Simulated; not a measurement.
A (011) slab of Te$_{2}$Pd (P-3m1 (No. 164)), 4 planes, outer planes Te2Pd (top) and Te2Pd (bottom), with 12 atoms (Te8Pd4) in a surface cell of A = 24.876 Å², as cut from the bulk:

```
CELL_PARAMETERS angstrom
4.03989 0.00000 0.00000
-2.01994 6.15760 0.00000
0.00000 0.00000 24.01699
ATOMIC_POSITIONS crystal
Te 0.98291 0.96583 0.31228
Pd 0.33858 0.67717 0.32019
Te 0.69425 0.38851 0.32810
Te 0.32150 0.64300 0.43215
Pd 0.67717 0.35434 0.44006
Te 0.03284 0.06567 0.44797
Te 0.66008 0.32016 0.55203
Pd 0.01575 0.03150 0.55994
Te 0.37142 0.74284 0.56785
Te 0.99867 0.99733 0.67190
Pd 0.35434 0.70867 0.67981
Te 0.71001 0.42001 0.68772
```

The calculation used an electronic-structure code, DFT PBEsol, scalar-relativistic, plane waves, PAW. Settings: cutoff 420 eV, Γ-centred mesh 9×6×1 on the computed 12-atom cell, Gaussian smearing of 0.10 eV; no spin polarisation. The cell repeats along c with a dipole correction in the vacuum.

Against the same 12 atoms in the bulk, the slab as cut lies 1.782 eV higher and the relaxed slab 1.557 eV higher.

(1) Work out the surface energy before and after relaxation.

(2) What is the ideal work of this cut, per area?

## Answers

(1) The slab has two faces, so γ = (E_slab − N·E_bulk)/(2A), the mean of both. As cut: 1.782/(2 × 24.876) = 0.0358 eV/Å², and 1 eV/Å² = 16.02 J/m², so γ = 0.57 J/m². Relaxed: 1.557/(2 × 24.876) = 0.0313 eV/Å² = 0.50 J/m². Relaxation recovers 13 % of the cost of cutting.

(2) Griffith's ideal work is 2γ: 1.15 J/m² if the new faces stay rigid, 1.00 J/m² if they relax. One thickness was run, 4 planes, so γ can still shift with it.

Wall-clock times, where recorded: PBEsol cell relaxation (3 atoms), 60 s; PBEsol single point (2 runs, 3 to 12 atoms), 31 s to 3.6 min each; PBEsol relaxation (12 atoms), 20 min. They ran on one thread (processor not recorded). Launch command: `dft run input.yaml --threads 1 --pin off --max-ram 3072MiB --backend cpu --events-out ev --progress --plain --runs-dir out`. The times give a sense of scale, and aren't a controlled comparison. The program was a development build.
